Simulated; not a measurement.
## K3B6BrO10 — 17O NMR of the central transition

Cell: a computed structure from the Materials Project (it need not be an observed phase), atoms as given.

Space group R3m:H (No. 160); a = 10.2159, c = 9.0591 Å, γ = 120.00°.

```csv
site,Wyckoff,site symmetry,x,y,z
K,9b,.m,0.1527,0.8473,0.7773
B4,9b,.m,0.9125,0.0875,0.4463
B7,9b,.m,0.7019,0.8510,0.3293
Br,3a,3m,0.0000,0.0000,0.9946
O11,9b,.m,0.8870,0.7740,0.5998
O12,3a,3m,0.0000,0.0000,0.4432
O15,18c,1,0.9991,0.2320,0.3671
```

One atom of each set is listed; the run and its k-mesh use a cell of 20 atoms with edges of 6.63, 6.63, 6.63 Å.

All values are calculated (DFT, r2SCAN, plane waves and PAW, scalar-relativistic, 500 eV cutoff, Γ-centred 4×4×4 k-points, Fermi–Dirac smearing 0.02 eV), not measured.

17O has I = 5/2 and Q = -25.58 mb (Pyykkö 2018); at 9.4 T its Larmor frequency is ν₀ = 54.3 MHz. Only the quadrupole interaction is simulated: positions count from each site's isotropic chemical shift, and J coupling is left out, as are shift anisotropy and dipolar coupling, which fast spinning averages.

Question: Give C_Q, η, the quadrupolar product P_Q = |C_Q|(1 + η²/3)^½, the second-order isotropic shift and the breadth of the pattern (fast magic-angle spinning) for each O site.

Answer: 

```
site                                              first shell  C_Q (MHz)     η  P_Q (MHz)  δ_QIS (ppm)  breadth (kHz)
 O11       2 B at 1.38–1.46 Å, angle 132°; also 2 K at 2.91 Å      -6.74  0.83       7.47         -114           13.9
 O12                                            3 B at 1.55 Å       8.57  0.00       8.57         -149           17.4
 O15  2 B at 1.37–1.47 Å, angle 125°; also 2 K at 2.83–2.84 Å      -5.30  0.03       5.30        -57.2           6.71
```

δ_QIS = −(ν_Q²/30ν₀²)[I(I+1) − 3/4](1 + η²/3) × 10⁶ ppm with ν_Q = 3|C_Q|/[2I(2I−1)]; it falls as 1/B₀² in ppm, and the breadth as 1/B₀ in kHz.

The broadest static pattern spans 46 kHz. The table holds for spinning faster than that; slower spinning leaves sidebands.

An axis of threefold or higher order runs through O12, so V_zz lies along it and η is zero. At O15 V_zz runs parallel to the line that joins its two neighbours (within 2°).

The largest force is 0.3 eV/Å, so the atoms aren't at the calculated equilibrium and relaxing them would move these values.

Run time: the run behind this (20 atoms in its input) took 80 s on one thread of Arm Neoverse V1. Command: `dft run input.yaml --threads 1 --pin off --max-ram 2560MiB --backend cpu --events-out ev --progress --plain --runs-dir out`. The host was shared, and the program was a development build.
